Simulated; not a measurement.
# Magnetic states of CrAgS$_{2}$

```yaml
crystal:
  lattice:
    - [3.49740, 2.01922, 13.65400]
    - [-1.74870, 1.00961, 6.82700]
    - [0.00000, -2.01922, 6.82700]
  atoms:
    - { symbol: Cr, position: [0.00000, 0.00000, 0.00000] }
    - { symbol: Ag, position: [0.07800, 0.15600, 0.15600] }
    - { symbol: S, position: [0.13565, 0.27130, 0.27130] }
    - { symbol: S, position: [0.36705, 0.73410, 0.73410] }
    - { symbol: Cr, position: [0.50000, 0.00000, 0.00000] }
    - { symbol: Ag, position: [0.57800, 0.15600, 0.15600] }
    - { symbol: S, position: [0.63565, 0.27130, 0.27130] }
    - { symbol: S, position: [0.86705, 0.73410, 0.73410] }
```

Method: PBE with U_eff = 3.5 eV on Cr d (all-electron-ortho-atomic projectors), PAW datasets, plane waves to 420 eV, 4×7×7 Γ-centred mesh, fermi-dirac occupations of width 0.050 eV. The atoms are fixed and numbered as listed; spin is collinear, without spin-orbit coupling.

Different starts of the self-consistent cycle ended in different solutions. Their moments in μB:

```
state   Cr1    Cr5  other atoms together  size of the net moment a cell
    A  2.92   2.92                 -0.57                           6.00
    B  0.00   0.00                  0.00                           0.00
    C  2.86  -2.86                  0.00                           0.00
```

Site moments are taken in small spheres that don't touch (radius about 0.4 of the atom's shortest bond), so those of the magnetic atoms read low, and they needn't add up to the net moment. State B was run without spin polarisation.

Question: Which state has the lowest energy at zero smearing, and how far up are the others?

Answer: State A (parallel moments) is lowest; C (antiparallel, compensated) lies 8.5 meV above it, B (without moments) lies 693 meV above it, all counted an atom of the cell.

Question: What do states A and C say about the exchange?

Answer: Between A and C the moments keep their size (2.92 against 2.86 μB in the mean), so the difference mostly measures the exchange between the flipped sites: the parallel order gains 34 meV for each Cr atom. The nearest flipped pair stands 3.50 Å apart. Flipped pairs are linked through S; the widest Cr–S–Cr angle among the nearer links is 94°, at 3.50 Å between the metal atoms.

Question: How much does the cell gain by forming moments?

Answer: 693 meV an atom of the cell, or 2771 meV for each Cr atom, against state B, which has none. A run without spin would miss this and give wrong energies and forces. That state isn't the paramagnet, which keeps its moments, so this is no ordering energy, and a U raises it further by its penalty on part-filled orbitals.

The cell is that of a Crystallography Open Database entry, unchanged but doubled along one cell vector so that moments can oppose. Note on the entry: the entry's cell lengths or inner coordinates differ somewhat from later room-temperature determinations.

Caveats: only orders that fit this cell and collinear spins were tried, so the true order may need a larger cell or canted moments; atoms and cell are not relaxed, and each state would relax in its own way; the U is a value in common use, not computed for this crystal; the k mesh is coarse, so differences of a few meV are uncertain where a state is a metal; one start a pattern, so a lower state of the same pattern may exist; the nearest magnetic atoms form triangles, which frustrates antiparallel coupling, so the true order may be non-collinear or need another cell.
